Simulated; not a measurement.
MnPt under changes of volume

One of the cells (14.656 Å³/atom); the others are scaled copies at fixed shape and fractional positions:

```xyz
2
Lattice="2.8300 0.0000 0.0000 0.0000 2.8300 0.0000 0.0000 0.0000 3.6600" Properties=species:S:1:pos:R:3 pbc="T T T"
Pt    1.4150    1.4150    1.8300
Mn    0.0000    0.0000    0.0000
```

| Property | Result |
| --- | --- |
| Program | unnamed code |
| Functional | PBEsol |
| Potentials or basis | all-electron LAPW, scalar-relativistic |
| Cutoff | 286 eV (chosen from the basis error) |
| Basis error allowed | 0.0005 eV/atom |
| k mesh | 9 × 9 × 7 |
| Occupations | fermi-dirac, width 0.05 eV |
| Spin | collinear spin, ferromagnetic start |
| Starting moments | [0.0, 4.0] μB |

```csv
volume (Å³/atom),energy over the lowest point (meV/atom),pressure (GPa),moment (μB per cell)
13.777,?,?,?
14.070,1.47,2.7,3.99
14.363,0.00,-1.0,4.06
14.656,4.84,-4.1,4.14
14.949,14.89,-7.0,4.21
15.243,29.81,-9.6,4.26
15.536,49.25,-12.0,4.31
```

Problem. What does the run at 13.777 Å³/atom give?

Solution. Energy over the lowest point 10.41 meV/atom; pressure 6.8 GPa; moment 3.91 μB per cell.

Worked out: A Birch-Murnaghan fit of order 3 (a polynomial in V^(-2/3)) to the other rows has its minimum at 14.28 Å³/atom with B0 = V·E''(V) = 166 GPa and B' = 4.3 at fixed shape and positions, which overstates the stiffness. It gives 9.54 meV/atom at 13.777 Å³/atom, against the run's 10.41, and -dE/dV = 6.4 GPa, against 6.8. A parabola through the other rows of the moment, of slope 0.315 μB per Å³/atom there, extrapolates to 3.90 μB, against the run's 3.91.

Energies are extrapolated to zero smearing.

Time and hardware: 7 timed runs behind this (PBEsol single point; inputs of 2 atoms) took 36 to 37 s of wall time each (median 37 s), on 2 threads of Arm Neoverse V1. Launch command: `dft run input.yaml --threads 2 --pin off --max-ram 6144MiB --backend cpu --events-out ev --progress --plain --runs-dir out`. The hosts were shared with other jobs. The program was a development build.
